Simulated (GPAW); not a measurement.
A run of GPAW 26.7.0:

run.py

```python
from ase import Atoms
from ase.calculators.mixing import SumCalculator
from ase.filters import FrechetCellFilter
from ase.io import write
from ase.optimize import BFGS
from dftd3.ase import DFTD3
from gpaw import GPAW, PW, setup_paths

setup_paths.insert(0, '.')

atoms = Atoms(['Au', 'Ti'],
              cell=[[3.254, 0.0, 0.0],
                    [0.0, 3.254, 0.0],
                    [0.0, 0.0, 3.254]],
              scaled_positions=[[0.0, 0.0, 0.0],
                                [0.5, 0.5, 0.5]],
              pbc=True)

calc = GPAW(mode=PW(600),
            xc='PBEsol',
            kpts={'size': (8, 8, 8), 'gamma': True},
            occupations={'name': 'fermi-dirac', 'width': 0.05},
            nbands=24,
            convergence={'density': 1e-05, 'forces': 0.0001},
            maxiter=150,
            txt='gpaw.txt')
atoms.calc = SumCalculator([calc, DFTD3(method='pbesol', damping='d3zero')])
opt = BFGS(FrechetCellFilter(atoms), trajectory='relax.traj', logfile='-')
done = opt.run(fmax=0.02, steps=60)
calc.write('gs.gpw')
write('result.traj', atoms)
print('Converged:', done)
print('Cell:', atoms.cell.cellpar().round(4))
print('Volume:', round(atoms.get_volume(), 4))
print(atoms.get_scaled_positions().round(5))
```

Potentials or basis: PAW data sets generated in the run's folder for this functional, pw.

Launch:

```sh
$ gpaw-setup -f PBEsol Au Ti
$ OMP_NUM_THREADS=1 python run.py
```

Hardware: 1 thread of Arm Neoverse V2, with other jobs on the host.

**Question.** How long does it take, and how much memory?

**Answer.** It took 52 s on 1 thread of Arm Neoverse V2, on a shared host, peak memory 0.23 GiB. Counts: scf iterations 41, plane waves 1189, bands 24, k points 35, ion steps 4.
